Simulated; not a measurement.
Density of states of a SiO$_{2}$ cell (a random packing after short dynamics, relaxed), per eV and atom, broadened by Gaussian smearing of width 0.1 eV and averaged over bins of 0.2 eV, from 8 eV under the Fermi level at most up to where the solved bands end.

Method: DFT PBE, scalar-relativistic, plane waves, PAW.

Cutoff 420 eV; k points 3×3×3 on the computed 24-atom cell (Γ-centred); Gaussian smearing, width 0.02 eV; no spin polarisation.

```xyz
24
Lattice="7.0581 -0.1478 -0.6523 -0.1151 7.1579 1.0337 -0.6194 1.0896 7.5937" Properties=species:S:1:pos:R:3 pbc="T T T"
Si    6.3688    1.2680    5.2303
Si    4.9817    0.7746   -0.0057
Si   -0.1519    1.8021    2.9519
Si    1.0457    6.3071    7.2470
Si    2.4369    3.1509    3.4978
Si    2.1364    7.3794    4.5910
Si    1.7741    3.3574    6.5007
Si    3.2770    5.6535    2.2345
O     2.3305    3.7433    5.0171
O     4.5825    6.4347    1.6474
O     0.7345    0.4215    2.9781
O    -0.4360    6.9647    6.9732
O     1.1005    4.6766    7.1937
O     3.4540    4.0675    2.6040
O     5.0915    1.6450    6.1508
O     2.0889    5.7426    1.1319
O     6.0485    1.7208    3.6921
O     0.6173    2.2271    6.4134
O     2.9935    2.7356    7.3942
O     5.9226    1.6336    1.0148
O     0.9091    3.0629    2.8661
O     2.8997    6.3391    3.6454
O     2.1084    6.8515    6.1285
O     3.0481    1.6432    3.5260
```

```
E − E_F (eV) total O 2p Si 3p O 2s Si 3s
       -7.95  0.708  0.545  0.148  0.003  0.003
       -7.75  0.714  0.556  0.142  0.003  0.004
       -7.55  0.856  0.673  0.164  0.003  0.005
       -7.35  0.332  0.264  0.061  0.001  0.002
       -7.15  0.272  0.218  0.048  0.002  0.001
       -6.95  0.011  0.008  0.002  0.001  0.000
       -6.75  0.235  0.167  0.032  0.029  0.003
       -6.55  0.174  0.123  0.023  0.022  0.002
       -6.35  0.004  0.003  0.001  0.000  0.000
       -6.15  0.245  0.193  0.029  0.017  0.001
       -5.95  0.409  0.330  0.045  0.024  0.001
       -5.75  0.475  0.396  0.045  0.023  0.001
       -5.55  0.488  0.414  0.042  0.021  0.001
       -5.35  0.705  0.615  0.050  0.023  0.002
       -5.15  0.966  0.865  0.051  0.026  0.002
       -4.95  0.592  0.539  0.025  0.013  0.002
       -4.75  0.602  0.552  0.026  0.010  0.001
       -4.55  0.757  0.698  0.030  0.012  0.001
       -4.35  1.048  0.979  0.035  0.012  0.001
       -4.15  1.075  1.011  0.031  0.011  0.001
       -3.95  0.967  0.915  0.023  0.011  0.001
       -3.75  1.084  1.030  0.023  0.013  0.001
       -3.55  0.946  0.903  0.018  0.010  0.001
       -3.35  0.683  0.657  0.011  0.005  0.001
       -3.15  0.696  0.676  0.008  0.004  0.001
       -2.95  0.809  0.793  0.005  0.003  0.000
       -2.75  0.359  0.354  0.002  0.001  0.000
       -2.55  0.006  0.006  0.000  0.000  0.000
       -2.35  0.000  0.000  0.000  0.000  0.000
       -2.15  0.000  0.000  0.000  0.000  0.000
       -1.95  0.000  0.000  0.000  0.000  0.000
       -1.75  0.000  0.000  0.000  0.000  0.000
       -1.55  0.000  0.000  0.000  0.000  0.000
       -1.35  0.000  0.000  0.000  0.000  0.000
       -1.15  0.000  0.000  0.000  0.000  0.000
       -0.95  0.000  0.000  0.000  0.000  0.000
       -0.75  0.000  0.000  0.000  0.000  0.000
       -0.55  0.000  0.000  0.000  0.000  0.000
       -0.35  0.000  0.000  0.000  0.000  0.000
       -0.15  0.000  0.000  0.000  0.000  0.000
        0.05  0.000  0.000  0.000  0.000  0.000
        0.25  0.000  0.000  0.000  0.000  0.000
        0.45  0.000  0.000  0.000  0.000  0.000
        0.65  0.000  0.000  0.000  0.000  0.000
        0.85  0.000  0.000  0.000  0.000  0.000
        1.05  0.000  0.000  0.000  0.000  0.000
        1.25  0.000  0.000  0.000  0.000  0.000
        1.45  0.000  0.000  0.000  0.000  0.000
        1.65  0.000  0.000  0.000  0.000  0.000
        1.85  0.000  0.000  0.000  0.000  0.000
        2.05  0.000  0.000  0.000  0.000  0.000
        2.25  0.000  0.000  0.000  0.000  0.000
        2.45  0.000  0.000  0.000  0.000  0.000
        2.65  0.006  0.000  0.000  0.001  0.003
        2.85  0.010  0.000  0.000  0.002  0.005
        3.05  0.001  0.000  0.000  0.000  0.000
        3.25  0.057  0.003  0.007  0.012  0.025
        3.45  0.052  0.003  0.007  0.011  0.023
        3.65  0.055  0.004  0.010  0.011  0.022
        3.85  0.103  0.008  0.020  0.021  0.040
        4.05  0.062  0.005  0.014  0.012  0.022
        4.25  0.038  0.003  0.009  0.008  0.014
        4.45  0.103  0.009  0.029  0.020  0.032
        4.65  0.178  0.016  0.053  0.033  0.051
        4.85  0.165  0.015  0.050  0.032  0.049
        5.05  0.154  0.014  0.055  0.027  0.036
        5.25  0.209  0.020  0.082  0.035  0.041
        5.45  0.265  0.025  0.110  0.043  0.046
        5.65  0.322  0.035  0.144  0.045  0.040
        5.85  0.435  0.042  0.200  0.057  0.048
```

The columns after the total are the largest Löwdin projections on the valence shells of the potentials, so they needn't add up, and the weight of a shell that a potential lacks goes to other orbitals. The cell has a gap on the mesh of 5.54 eV.

An odd mesh misses points on the zone edge, so a gap read on it can be too wide.

Cost: 2 runs of about 4.5 core-minutes in all (earlier runs that led there not counted), on Arm Neoverse V2 (shared hosts).